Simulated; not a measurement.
# Zr2CN (R-3m): notebook

Runs on Zr2CN. Level: LDA. Tasks: band structure, single point, equation of state.

All numbers are computed with an electronic-structure code; they aren't measurements. Logs are shortened: lines on timing, memory, paths and dates and some standing lists are left out, and cuts for length are marked.

### Step 1. The structure

It takes space group R-3m (No. 166, trigonal). Conventional cell: a = 3.290 Å, b = 3.290 Å, c = 16.118 Å, α = 90.00°, β = 90.00°, γ = 120.00°. Zr (site symmetry 3m) is surrounded by 3 C at 2.32 Å and 3 N at 2.34 Å. N (site symmetry -3m) is surrounded by 6 Zr at 2.34 Å. C (site symmetry -3m) has 6 Zr at 2.32 Å as nearest neighbours.

The cell comes from a database or a generator and needn't be the stable form of this composition.

### Step 2. Band structure, LDA

input.yaml

```yaml
crystal:
  lattice:
    - [1.644982798, 0.9497312612, 5.3726182906]
    - [-1.644982798, 0.9497312612, 5.3726182906]
    - [0.0, -1.8994625224, 5.3726182906]
  atoms:
    - { symbol: Zr, position: [0.25093274, 0.25093274, 0.25093274] }
    - { symbol: Zr, position: [0.74906726, 0.74906726, 0.74906726] }
    - { symbol: "N", position: [0.5, 0.5, 0.5] }
    - { symbol: C, position: [0.0, 0.0, 0.0] }
hamiltonian:
  xc: lda
  pseudopotentials: { kind: paw }
kpoints:
  mp_grid: { grid: [9, 9, 9] }
  band_path:
    path:
      - [[0.0, 0.0, 0.0], [0.5, 0.0, 0.0], [0.5, 0.1874990153, -0.1874990153]]
      - [[0.8125009847, 0.5, 0.1874990153], [0.5, 0.5, 0.5], [0.0, 0.0, 0.0], [0.3437495077, 0.0, -0.3437495077]]
      - [[0.6562504923, 0.3437495077, 0.0], [0.5, 0.5, 0.0], [0.6562504923, 0.6562504923, 0.1874990153], [0.5, 0.5, 0.5]]
      - [[0.5, 0.0, 0.0], [0.8125009847, 0.3437495077, 0.3437495077]]
    npoints: 14
scf:
  occupations: { method: fermi_dirac, width: 0.05 }
  n_extra_bands: 10
output:
  forces: true
  stress: true
  eigenvalues: true
  fatbands: true
  write_density: true
  write_potential: true
  elf: true
  volumetric_format: npy
```

Potentials or basis: built-in PAW.

Command:

```bash
dft run input.yaml --threads 2 --pin off --max-ram 5632MiB --backend cpu --events-out ev --progress --plain --runs-dir out
```

Output:

```text
Warning: RAYON_NUM_THREADS=2 ignored (pool sized by the plan → 2); use --threads N
basis.fft_grid_basis auto: the FFT boxes are laid along the combinations [[1, -1, 0], [0, 1, 0], [0, -1, 1]] of the cell's own vectors, 3.290, 5.699 and 3.290 Å long. The dense box has 24×40×24 points. Along the cell's own vectors, as sized, it would have 40×40×40, 2.78 times as many. Of the 12 symmetry operations that the crystal satisfies within crystal.symmetry.tolerance (time reversal apart; of a slab, those that keep its plane) the dense box along the cell's own vectors carries 12, and the one as laid loses 8 of those. basis.fft_grid_basis: typed keeps the cell's own vectors: state it where this run's energies or levels are differenced outside the engine with another run's, or held beside a run that keeps those vectors. Those combinations have planes normal to reciprocal vector 3, as the cell's own vectors have. Each planar average written beside output.write_density, output.write_potential has a row for each plane of the box: 24. The volumetric files lie along those combinations, not along the cell's own vectors: a cube or XSF file states them, and fields.json those of NumPy files.
scf.n_extra_bands = 10 over 17 filled bands (N_el = 33.0): the run solves 27 bands
Engine: dft, x86_64-unknown-linux-gnu
Pseudopotentials: kind: paw
Pseudopotential: Zr, paw, valence charge 12, recommended cutoff 420 eV (normal), Zr.paw
Pseudopotential: N, paw, valence charge 5, recommended cutoff 420 eV (normal), N.paw
Pseudopotential: C, paw, valence charge 4, recommended cutoff 420 eV (normal), C.paw
Functional definition: SPW92
  exchange = slater_x
  correlation = pw_c
Crystal: 4 atoms, lattice volume = 50.362 Å³
Basis set: ecut = 420 eV, 1007 PW (Γ), FFT grids on a1−a2, a2, −a2+a3
Bands: 27, of which v1, the nominal top of the filled ones, is band 17 counted from 1 (16 counted from 0)
Symmetry: 12 space group operations
Space group: R-3m (ITA 166), of the structure as read, at distance tolerance 3.7e-5 Å
k-points: 85 of 729
Non-local potential: Zr, projectors of the file, l = 0: 3, l = 1: 2, l = 2: 2, l = 3: 2
Non-local potential: N, projectors of the file, l = 0: 2, l = 1: 2, l = 2: 1
Non-local potential: C, projectors of the file, l = 0: 2, l = 1: 2, l = 2: 1
PAW form: soft (Blöchl's): semilocal exchange-correlation on the pseudo side does not see the compensation charge
PAW frozen core: Zr, regenerated for the run's functional, and the local potential with it (the file was generated under x = pbe(κ = 0.804, μ = 0.2195149727645171), c = pbe(β = 0.06672455060314922))
PAW frozen core: N, regenerated for the run's functional, and the local potential with it (the file was generated under x = pbe(κ = 0.804, μ = 0.2195149727645171), c = pbe(β = 0.06672455060314922))
PAW frozen core: C, regenerated for the run's functional, and the local potential with it (the file was generated under x = pbe(κ = 0.804, μ = 0.2195149727645171), c = pbe(β = 0.06672455060314922))
PAW one-centre angular grid: Zr, 590 points (default); XC on 64 Gauss nodes
PAW one-centre angular grid: N, 110 points (default); XC on 64 Gauss nodes
PAW one-centre angular grid: C, 110 points (default); XC on 64 Gauss nodes
Initial density: superposition of atomic densities (neutral atoms: chi_scale 0, normalization atom), corrected by the library's trained network
Initial wavefunctions: pseudopotential atomic-orbital guess
Functional: x = slater, c = lda
SCF iter   1: F=—  HF=-8777.757884 eV  |F-HF|=—  |Δ(HF+E_count)|=         —  Δρ=1.03e-2  dr2=7.73e-2  ethr=1.77e-3  ⟨swp⟩=5.2  Hψ=9021  notcnv=0  defer=55
preconditioner: auto → Kerker (q_TF=auto, 2.543 Å⁻¹)  [metal: Δε(μ)=0.051 eV  Ē_g=19.096 eV  σ=0.050 eV  W_gap=0.24  n_scr=16 (ndim 8)  ℏωp=28.2 eV  f_vac=0.000  D(μ)=1.41/eV (n_scr^D=8)]
SCF iter   2: F=—  HF=-8777.747678 eV  |F-HF|=—  |Δ(HF+E_count)|=   1.02e-2  Δρ=5.32e-3  dr2=2.54e-2  ethr=2.34e-4  ⟨swp⟩=1.1  Hψ=2981  notcnv=0  defer=160
SCF iter   3: F=—  HF=-8777.743105 eV  |F-HF|=—  |Δ(HF+E_count)|=   4.57e-3  Δρ=9.55e-4  dr2=1.46e-3  ethr=7.69e-5  ⟨swp⟩=2.0  Hψ=2721  notcnv=0  defer=160
SCF iter   4: F=—  HF=-8777.742702 eV  |F-HF|=—  |Δ(HF+E_count)|=   4.03e-4  Δρ=2.50e-4  dr2=8.83e-5  ethr=4.42e-6  ⟨swp⟩=1.9  Hψ=2369  notcnv=0  defer=160
SCF iter   5: F=—  HF=-8777.742676 eV  |F-HF|=—  |Δ(HF+E_count)|=   2.54e-5  Δρ=8.52e-5  dr2=6.65e-6  ethr=2.68e-7  ⟨swp⟩=2.1  Hψ=2458  notcnv=0  defer=160
SCF iter   6: F=—  HF=-8777.742674 eV  |F-HF|=—  |Δ(HF+E_count)|=   1.90e-6  Δρ=1.42e-5  dr2=1.50e-7  ethr=2.02e-8  ⟨swp⟩=2.0  Hψ=2659  notcnv=0  defer=160
SCF iter   7: F=-8777.742674 eV  HF=-8777.742674 eV  |F-HF|=2.24e-9  |Δ(HF+E_count)|=   4.34e-8  Δρ=3.12e-6  dr2=4.47e-9  ethr=3.03e-10  ⟨swp⟩=11.9  Hψ=12777  notcnv=0
SCF 1 converged in 7 iterations: F = -8777.742674 eV  dr2 = 4.47e-9
NSCF: frozen V_eff on 130 k-points
SCF converged after 7 iterations
Free energy (F): -8777.742674 eV
Harris-Foulkes:  -8777.742674 eV  (|F-HF|=2.24e-9)
Internal energy: -8777.731530 eV  (E = F + TS)
E sigma→0 (E₀):  -8777.737102 eV
Entropy (-TS):   -0.011144 eV (-2.786 meV/atom)
Fermi energy:    15.965852 eV
--- Per-component energies (eV) ---
  E_band       = -87.472096
  E_kinetic    = 888.981170
  E_local      = -1239.700363  (includes V_loc(G=0)·N_el)
  E_nonlocal   = 237.856688
  E_hartree    = 369.272682
  E_xc         = -431.851349
  E_vxc        = -521.378082  (∫ρ·V_xc dr)
  E_paw        = -5905.905060  (= ΣΔE_a)
  E_vpaw       = -191.778479  (= ΣTr[D̂ρ^β])
  E_aug_tail   = 0.000137  (compensation charges beyond the density's cutoff)
  E_ewald      = -2697.269112
  E_core_change = 0.883678  (= ΣΔE_core)
  E_smearing   = -0.011144  (= −TS)
  E_closure    = 0.000000  (closes the sum)
  Σ components = -8777.742674   (vs F -8777.742674, Δ=0.00e0)
--- Forces (eV/Å), atoms counted from 1 ---
  atom   1  Zr     0.00000000    -0.00000000    -0.10602753
  atom   2  Zr     0.00000000     0.00000000     0.10602753
  atom   3  N     -0.00000000     0.00000000     0.00000000
  atom   4  C      0.00000000     0.00000000     0.00000000
  max |Σ_I F_I| component: 1.39e-17 eV/Å
--- Stress (GPa, compression-positive) ---
      -10.466626       0.000000       0.000000
        0.000000     -10.466626      -0.000000
        0.000000      -0.000000     -10.064514
  P = ⅓ Tr σ = -10.3326 GPa (-103.326 kbar)
--- Band table (eV; the first three rows and the last of 85) ---
  k-point 0: bands = ["-32.9202", "-32.8019", "-11.6189", "-10.7232", "-10.7232", "-10.6394", "-10.6369", "-10.6369", "1.2269", "6.0079", "9.3506", "11.4226", "11.4226", "14.9286", "15.1284", "15.1284", "16.1173", "16.1173", "16.1189", "17.9735", "17.9735", "19.5854", "19.5854", "20.1826", "20.2048", "22.2175", "24.7673"]
  k-point 1: bands = ["-32.9076", "-32.7964", "-11.5723", "-10.8056", "-10.7398", "-10.7360", "-10.6582", "-10.6526", "1.3501", "5.9147", "9.6483", "11.5287", "11.5889", "13.8383", "14.3680", "14.5774", "16.0008", "16.8014", "16.8217", "18.3533", "18.8432", "19.0297", "19.4669", "19.9891", "21.3076", "22.9388", "24.3805"]
  k-point 2: bands = ["-32.8744", "-32.7837", "-11.4444", "-11.0101", "-10.9758", "-10.7805", "-10.7127", "-10.6957", "1.5975", "5.8610", "10.2971", "11.5163", "11.7589", "12.6351", "13.4765", "13.9514", "15.8066", "17.8689", "17.8921", "18.2666", "19.1714", "19.3995", "19.4903", "20.5944", "22.6178", "23.3696", "24.2953"]
  k-point 84: bands = ["-32.8571", "-32.8477", "-11.1851", "-11.1305", "-10.7780", "-10.7313", "-10.7082", "-10.6671", "1.5727", "5.5045", "11.2372", "11.3262", "11.9510", "12.5907", "13.3437", "13.5742", "16.1430", "17.2928", "17.4702", "18.3439", "18.3689", "18.8415", "20.0341", "20.2247", "21.9892", "23.0607", "23.4599"]
```

Run time: 6.3 s. Hardware: 2 threads of Intel Xeon Platinum 8259CL at 2.50GHz (Skylake/Cascade Lake), shared host; peak memory 0.47 GiB.

Results:

* Free energy: -8777.7427 eV
* Pressure: -10.3 GPa
* Largest force: 0.106 eV/Å
* Band gap on the k mesh: none (metal or under the smearing width)

Forces in eV/Å, atoms in the order of the input:
```
Zr   0.000  0.000 -0.106
Zr   0.000  0.000  0.106
N    0.000  0.000  0.000
C    0.000  0.000  0.000
```

Levels at the corners of the path, in eV from the Fermi level:
```
point  band 12  band 13  band 14  band 15  band 16  band 17  band 18  band 19  band 20  band 21
    Γ    -4.54    -4.54    -1.04    -0.84    -0.84     0.15     0.15     0.15     2.01     2.01
    L    -4.46    -4.30    -4.00    -3.24    -2.52    -0.01     0.70     3.93     4.11     4.14
   B1    -5.11    -4.27    -3.48    -3.45    -2.92     1.00     1.45     3.13     3.38     4.21
    B    -5.11    -4.27    -3.48    -3.45    -2.92     1.00     1.45     3.13     3.38     4.21
    Z    -4.05    -3.93    -3.93    -2.59    -2.59     1.27     1.51     1.51     1.55     1.74
    Γ    -4.54    -4.54    -1.04    -0.84    -0.84     0.15     0.15     0.15     2.01     2.01
    X    -5.09    -4.28    -3.54    -3.38    -2.94     1.02     2.09     2.34     3.65     3.87
    Q    -5.09    -4.28    -3.54    -3.38    -2.94     1.02     2.09     2.34     3.65     3.87
    F    -4.67    -4.58    -3.11    -2.77    -1.59    -1.45     3.59     3.60     3.71     4.10
   P1    -4.60    -4.49    -3.34    -2.84    -1.62    -1.47     3.00     3.57     3.86     3.88
    Z    -4.05    -3.93    -3.93    -2.59    -2.59     1.27     1.51     1.51     1.55     1.74
    L    -4.46    -4.30    -4.00    -3.24    -2.52    -0.01     0.70     3.93     4.11     4.14
    P    -4.60    -4.49    -3.34    -2.84    -1.62    -1.47     3.00     3.57     3.86     3.88
```

Caveat: the pressure holds a Pulay correction of +0.4 GPa for the finite cutoff; the PAW data sets come from PBE, with cores solved anew for the run's functional, which leaves a small shift of forces and pressure.

### Step 3. Single point, LDA, 11.83 Å³/atom (volume scaled by 0.94)

input.yaml

```yaml
crystal:
  lattice:
    - [1.611402298, 0.9303435505, 5.2629422449]
    - [-1.611402298, 0.9303435505, 5.2629422449]
    - [0.0, -1.860687101, 5.2629422449]
  atoms:
    - { symbol: Zr, position: [0.25093274, 0.25093274, 0.25093274] }
    - { symbol: Zr, position: [0.74906726, 0.74906726, 0.74906726] }
    - { symbol: "N", position: [0.5, 0.5, 0.5] }
    - { symbol: C, position: [0.0, 0.0, 0.0] }
hamiltonian:
  xc: lda
  pseudopotentials: { kind: paw }
kpoints:
  mp_grid: { grid: [9, 9, 9] }
scf:
  occupations: { method: fermi_dirac, width: 0.05 }
output:
  forces: true
  stress: true
  eigenvalues: true
  write_density: true
  write_potential: true
  elf: true
  volumetric_format: npy
```

Potentials or basis: built-in PAW.

Command:

```bash
dft run input.yaml --threads 2 --pin off --max-ram 5632MiB --backend cpu --events-out ev --progress --plain --runs-dir out
```

Wall time 3.3 s (2 threads of Intel Xeon Platinum 8259CL at 2.50GHz (Skylake/Cascade Lake), shared host); peak memory 0.41 GiB.

The run converged. Its results:

- Free energy: -8777.7973 eV
- Pressure: 5.4 GPa
- Largest force: 0.289 eV/Å
- Band gap on the k mesh: none (metal or under the smearing width)

Caveat: the pressure holds a Pulay correction of +0.4 GPa for the finite cutoff; the PAW data sets come from PBE, with cores solved anew for the run's functional, which leaves a small shift of forces and pressure.

### Step 4. Single point, LDA, 12.09 Å³/atom (volume scaled by 0.96)

Edit input.yaml of step 3 so:

```diff
@@ -2,5 +2,5 @@
   lattice:
-    - [1.611402298, 0.9303435505, 5.2629422449]
-    - [-1.611402298, 0.9303435505, 5.2629422449]
-    - [0.0, -1.860687101, 5.2629422449]
+    - [1.6227505754, 0.9368954815, 5.3000064396]
+    - [-1.6227505754, 0.9368954815, 5.3000064396]
+    - [0.0, -1.873790963, 5.3000064396]
   atoms:
@@ -21,5 +21 @@
   eigenvalues: true
-  write_density: true
-  write_potential: true
-  elf: true
-  volumetric_format: npy
```

Command:

```bash
dft run input.yaml --threads 2 --pin off --max-ram 5632MiB --backend cpu --events-out ev --progress --plain --runs-dir out
```

Wall time 2.5 s (2 threads of Intel Xeon Platinum 8259CL at 2.50GHz (Skylake/Cascade Lake), shared host); peak memory 0.44 GiB.

Results (log left out):

* Free energy: -8777.8126 eV
* Pressure: -0.4 GPa
* Largest force: 0.224 eV/Å
* Band gap on the k mesh: none (metal or under the smearing width)

Caveat: the pressure holds a Pulay correction of +0.4 GPa for the finite cutoff; the PAW data sets come from PBE, with cores solved anew for the run's functional, which leaves a small shift of forces and pressure.

### Step 5. Single point, LDA, 12.34 Å³/atom (volume scaled by 0.98)

Edit input.yaml of step 4 so:

```diff
@@ -2,5 +2,5 @@
   lattice:
-    - [1.6227505754, 0.9368954815, 5.3000064396]
-    - [-1.6227505754, 0.9368954815, 5.3000064396]
-    - [0.0, -1.873790963, 5.3000064396]
+    - [1.6339423123, 0.9433570338, 5.3365593632]
+    - [-1.6339423123, 0.9433570338, 5.3365593632]
+    - [0.0, -1.8867140677, 5.3365593632]
   atoms:
@@ -21 +21,5 @@
   eigenvalues: true
+  write_density: true
+  write_potential: true
+  elf: true
+  volumetric_format: npy
```

Command:

```bash
dft run input.yaml --threads 2 --pin off --max-ram 5632MiB --backend cpu --events-out ev --progress --plain --runs-dir out
```

Wall time 3.4 s (2 threads of Intel Xeon Platinum 8259CL at 2.50GHz (Skylake/Cascade Lake), shared host); peak memory 0.44 GiB.

It converged, with:

| Item | Value |
| --- | --- |
| Free energy | -8777.7931 eV |
| Pressure | -5.7 GPa |
| Largest force | 0.163 eV/Å |
| Band gap on the k mesh | none (metal or under the smearing width) |

Caveat: the pressure holds a Pulay correction of +0.4 GPa for the finite cutoff; the PAW data sets come from PBE, with cores solved anew for the run's functional, which leaves a small shift of forces and pressure.

### Step 6. Single point, LDA, 12.59 Å³/atom

Edit input.yaml of step 5 so:

```diff
@@ -2,5 +2,5 @@
   lattice:
-    - [1.6339423123, 0.9433570338, 5.3365593632]
-    - [-1.6339423123, 0.9433570338, 5.3365593632]
-    - [0.0, -1.8867140677, 5.3365593632]
+    - [1.644982798, 0.9497312612, 5.3726182906]
+    - [-1.644982798, 0.9497312612, 5.3726182906]
+    - [0.0, -1.8994625224, 5.3726182906]
   atoms:
```

Potentials or basis: built-in PAW.

Command:

```bash
dft run input.yaml --threads 2 --pin off --max-ram 5632MiB --backend cpu --events-out ev --progress --plain --runs-dir out
```

It took 3.4 s on 2 threads of Intel Xeon Platinum 8259CL at 2.50GHz (Skylake/Cascade Lake), shared host; peak memory 0.45 GiB.

Results (log left out):

```
Free energy            : -8777.7427 eV
Pressure               : -10.3 GPa
Largest force          : 0.106 eV/Å
Band gap on the k mesh : none (metal or under the smearing width)
```

Caveat: the pressure holds a Pulay correction of +0.4 GPa for the finite cutoff; the PAW data sets come from PBE, with cores solved anew for the run's functional, which leaves a small shift of forces and pressure.

### Step 7. Single point, LDA, 12.84 Å³/atom (volume scaled by 1.02)

Edit input.yaml of step 6 so:

```diff
@@ -2,5 +2,5 @@
   lattice:
-    - [1.644982798, 0.9497312612, 5.3726182906]
-    - [-1.644982798, 0.9497312612, 5.3726182906]
-    - [0.0, -1.8994625224, 5.3726182906]
+    - [1.6558770413, 0.9560210555, 5.4081995811]
+    - [-1.6558770413, 0.9560210555, 5.4081995811]
+    - [0.0, -1.912042111, 5.4081995811]
   atoms:
@@ -21,5 +21 @@
   eigenvalues: true
-  write_density: true
-  write_potential: true
-  elf: true
-  volumetric_format: npy
```

Command:

```bash
dft run input.yaml --threads 2 --pin off --max-ram 5632MiB --backend cpu --events-out ev --progress --plain --runs-dir out
```

Wall time 2.6 s (2 threads of Intel Xeon Platinum 8259CL at 2.50GHz (Skylake/Cascade Lake), shared host); peak memory 0.44 GiB.

Results (log left out):

- Free energy: -8777.6642 eV
- Pressure: -14.5 GPa
- Largest force: 0.052 eV/Å
- Band gap on the k mesh: none (metal or under the smearing width)

Caveat: the pressure holds a Pulay correction of +0.4 GPa for the finite cutoff; the PAW data sets come from PBE, with cores solved anew for the run's functional, which leaves a small shift of forces and pressure.

### Step 8. Single point, LDA, 13.09 Å³/atom (volume scaled by 1.04)

Edit input.yaml of step 7 so:

```diff
@@ -2,5 +2,5 @@
   lattice:
-    - [1.6558770413, 0.9560210555, 5.4081995811]
-    - [-1.6558770413, 0.9560210555, 5.4081995811]
-    - [0.0, -1.912042111, 5.4081995811]
+    - [1.6666297909, 0.9622291584, 5.4433187443]
+    - [-1.6666297909, 0.9622291584, 5.4433187443]
+    - [0.0, -1.9244583168, 5.4433187443]
   atoms:
@@ -21 +21,5 @@
   eigenvalues: true
+  write_density: true
+  write_potential: true
+  elf: true
+  volumetric_format: npy
```

Command:

```bash
dft run input.yaml --threads 2 --pin off --max-ram 5632MiB --backend cpu --events-out ev --progress --plain --runs-dir out
```

Wall time 3.6 s (2 threads of Intel Xeon Platinum 8259CL at 2.50GHz (Skylake/Cascade Lake), shared host); peak memory 0.42 GiB.

The run converged. Its results:

```yaml
Free_energy: -8777.5608 eV
Pressure: -18.3 GPa
Band_gap_on_the_k_mesh: none (metal or under the smearing width)
```

Caveat: the pressure holds a Pulay correction of +0.4 GPa for the finite cutoff; the PAW data sets come from PBE, with cores solved anew for the run's functional, which leaves a small shift of forces and pressure.

### Step 9. Single point, LDA, 13.35 Å³/atom (volume scaled by 1.06)

Edit input.yaml of step 8 so:

```diff
@@ -2,5 +2,5 @@
   lattice:
-    - [1.6666297909, 0.9622291584, 5.4433187443]
-    - [-1.6666297909, 0.9622291584, 5.4433187443]
-    - [0.0, -1.9244583168, 5.4433187443]
+    - [1.6772455535, 0.9683581718, 5.4779904991]
+    - [-1.6772455535, 0.9683581718, 5.4779904991]
+    - [0.0, -1.9367163435, 5.4779904991]
   atoms:
@@ -21,5 +21 @@
   eigenvalues: true
-  write_density: true
-  write_potential: true
-  elf: true
-  volumetric_format: npy
```

Potentials or basis: built-in PAW.

Command:

```bash
dft run input.yaml --threads 2 --pin off --max-ram 5632MiB --backend cpu --events-out ev --progress --plain --runs-dir out
```

It took 2.8 s on 2 threads of Intel Xeon Platinum 8259CL at 2.50GHz (Skylake/Cascade Lake), shared host; peak memory 0.45 GiB.

The run converged. Its results:

```
Free energy            : -8777.4349 eV
Pressure               : -21.7 GPa
Largest force          : 0.046 eV/Å
Band gap on the k mesh : none (metal or under the smearing width)
```

Caveat: the pressure holds a Pulay correction of +0.4 GPa for the finite cutoff; the PAW data sets come from PBE, with cores solved anew for the run's functional, which leaves a small shift of forces and pressure.

### Step 10. Equation of state, LDA

Potentials or basis: built-in PAW.

No new run: the results of the series are fitted here.

Results:

```
Equilibrium volume                        : 12.07 Å³/atom
Bulk modulus at fixed shape and positions : 266 GPa
Pressure derivative of the bulk modulus   : 4.2
```

Energy against volume, from the lowest point:
```
volume (Å³/atom)  energy (meV/atom)
          11.835               3.82
          12.087               0.00
          12.339               4.88
          12.590              17.48
          12.842              37.09
          13.094              62.96
          13.346              94.43
```

Caveat: the cell was scaled at fixed shape and fractional positions, which overstates the stiffness of a crystal with free parameters, most of all of layers and chains.
